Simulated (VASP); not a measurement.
# PtAs₂: molecular dynamics with a thermostat

PtAs₂, Pa-3 (no. 205), 12 atoms in the cell. PBE, molecular dynamics; PAW potentials Pt, As (PBE set).

Ensemble: Nose-Hoover chain; Target temperature (K): 1600.

## Input

INCAR:
```
GGA = PE ; PREC = Normal
ENCUT = 230 ; EDIFF = 1E-6
NELMIN = 4 ; NELM = 60
ALGO = Fast ; LREAL = Auto
LASPH = T ; ISMEAR = -1
SIGMA = 0.069 ; ISYM = 0
LWAVE = F ; LCHARG = F
IBRION = 0 ; NSW = 60
POTIM = 3.0 ; TEBEG = 1600
ISIF = 2 ; RANDOM_SEED = 48636 0 0
MDALGO = 4 ; NHC_NCHAINS = 3
NHC_PERIOD = 30 ; KPAR = 2
```

KPOINTS:
```
k-points
0
Monkhorst-Pack
  2 2 2
```

POSCAR:
```
As2Pt
1.0
    5.9665000000      0.0000000000      0.0000000000
    0.0000000000      5.9665000000      0.0000000000
    0.0000000000      0.0000000000      5.9665000000
Pt As
4 8
Direct
    0.0000000000      0.5000000000      0.5000000000
    0.5000000000      0.5000000000      0.0000000000
    0.5000000000      0.0000000000      0.5000000000
    0.0000000000      0.0000000000      0.0000000000
    0.3830000000      0.1170000000      0.8830000000
    0.1170000000      0.8830000000      0.3830000000
    0.8830000000      0.3830000000      0.1170000000
    0.6170000000      0.6170000000      0.6170000000
    0.6170000000      0.8830000000      0.1170000000
    0.8830000000      0.1170000000      0.6170000000
    0.1170000000      0.6170000000      0.8830000000
    0.3830000000      0.3830000000      0.3830000000
```

Commands:
```
cat potpaw_PBE.64/Pt/POTCAR potpaw_PBE.64/As/POTCAR > POTCAR
mpirun -np 2 vasp_std > vasp.out
```

## Result

- Mean temperature (K): 975
- Rise of the mean potential energy above the start (meV/atom): 112.2
- Electronic steps per ionic step after the first: 5.1

Course of the run:

| Time (fs) | Temperature (K) | Potential energy less the first (meV/atom) |
|---|---|---|
| 3 | 1602 | 0.0 |
| 18 | 1204 | 47.5 |
| 30 | 664 | 112.8 |
| 45 | 484 | 136.7 |
| 57 | 701 | 115.3 |
| 72 | 838 | 109.8 |
| 84 | 670 | 139.6 |
| 99 | 475 | 172.3 |
| 111 | 653 | 158.3 |
| 126 | 1153 | 111.3 |
| 138 | 1375 | 95.7 |
| 153 | 1311 | 114.4 |
| 165 | 1353 | 116.8 |
| 180 | 1581 | 99.2 |

REPORT:
```
MDALGO =   4
           NHC_NCHAINS =   3
            NHC_PERIOD =    30
            NHC_NRESPA =    1
                NHC_NS =  1
               SCALING =       0
                 CNEXP =     9.000   14.000
           RANDOM_SEED =             48636                0                0

   original number of atomic DOF:         33
   number of independent constraints:      0
   number of active DOF:                  33

========================================
         MD step No.       1
========================================

  Atomic velocities initialized by STEP_tb

  >Nose-Hoover_chains
                       xs       vs(fs^-1)
   nhc_s>   0.13126821E-06   0.17500602E-06
   nhc_s>  -0.13889371E-03  -0.18519805E-03
   nhc_s>  -0.13888889E-03  -0.18515946E-03

  >Energies
                    E_tot             E_pot             E_kin               EPS                ES
   e_b>   -0.66061145E+02   -0.68338285E+02    0.22771393E+01    0.38297396E-04   -0.37702889E-04

  >Temperature
               T_sim     T_inst
   tmprt>   1600.000   1601.512

           RANDOM_SEED =             48636               72                0

[... steps left out ...]

========================================
         MD step No.      60
========================================

  >Nose-Hoover_chains
                       xs       vs(fs^-1)
   nhc_s>  -0.47876462E+00  -0.17521417E-02
   nhc_s>   0.19724098E+01   0.85599689E-02
   nhc_s>   0.90020169E+00   0.30743630E-01

  >Energies
                    E_tot             E_pot             E_kin               EPS                ES
   e_b>   -0.66057220E+02   -0.67148212E+02    0.22480125E+01    0.62527796E+00   -0.17822989E+01

  >Temperature
               T_sim     T_inst
   tmprt>   1600.000   1581.027

           RANDOM_SEED =             48636               72                0
```

OSZICAR:
```
N       E                     dE             d eps       ncg     rms          rms(c)
DAV:   1     0.237293480116E+03    0.23729E+03   -0.22126E+04   400   0.757E+02
DAV:   2    -0.566793237083E+02   -0.29397E+03   -0.28080E+03   464   0.187E+02
DAV:   3    -0.709974187470E+02   -0.14318E+02   -0.14096E+02   464   0.407E+01
DAV:   4    -0.712799178767E+02   -0.28250E+00   -0.28149E+00   448   0.576E+00
DAV:   5    -0.712894283855E+02   -0.95105E-02   -0.95058E-02   464   0.917E-01    0.218E+01
RMM:   6    -0.687121421906E+02    0.25773E+01   -0.18184E+01   384   0.155E+01    0.909E+00
RMM:   7    -0.683870408678E+02    0.32510E+00   -0.16279E+00   384   0.486E+00    0.514E+00
RMM:   8    -0.683343475386E+02    0.52693E-01   -0.29147E-01   387   0.175E+00    0.837E-01
RMM:   9    -0.683357564870E+02   -0.14089E-02   -0.13516E-01   403   0.105E+00    0.371E-01
RMM:  10    -0.683374896995E+02   -0.17332E-02   -0.20356E-02   393   0.459E-01    0.222E-01
RMM:  11    -0.683382990091E+02   -0.80931E-03   -0.82866E-03   427   0.241E-01    0.810E-02
RMM:  12    -0.683382611125E+02    0.37897E-04   -0.97148E-04   391   0.112E-01    0.178E-02
[... left out ...]
     59 T=  1537. E= -.66045291E+02 F= -.67108401E+02 E0= -.67108349E+02  EK= 0.21966E+01 SP= -.18E+01 SK= 0.64E+00
[... last step whole ...]
       N       E                     dE             d eps       ncg     rms          rms(c)
DAV:   1    -0.671480859886E+02   -0.39685E-01   -0.50676E-04   688   0.204E+00    0.214E-02
RMM:   2    -0.671481984099E+02   -0.11242E-03   -0.13405E-03   384   0.154E-01    0.112E-02
RMM:   3    -0.671482092868E+02   -0.10877E-04   -0.12155E-04   386   0.450E-02    0.756E-03
RMM:   4    -0.671482115157E+02   -0.22290E-05   -0.27726E-05   416   0.172E-02    0.648E-03
RMM:   5    -0.671482115180E+02   -0.22883E-08   -0.55589E-06   305   0.803E-03
     60 T=  1581. E= -.66045439E+02 F= -.67148212E+02 E0= -.67148150E+02  EK= 0.22598E+01 SP= -.18E+01 SK= 0.63E+00
```

Limits: 180 fs of 12 atoms are too short for converged averages.

VASP 6.6.1 took 415 s on 2 cores (Intel Xeon Platinum 8259CL @ 2.50GHz (Skylake/Cascade Lake)), a shared host.
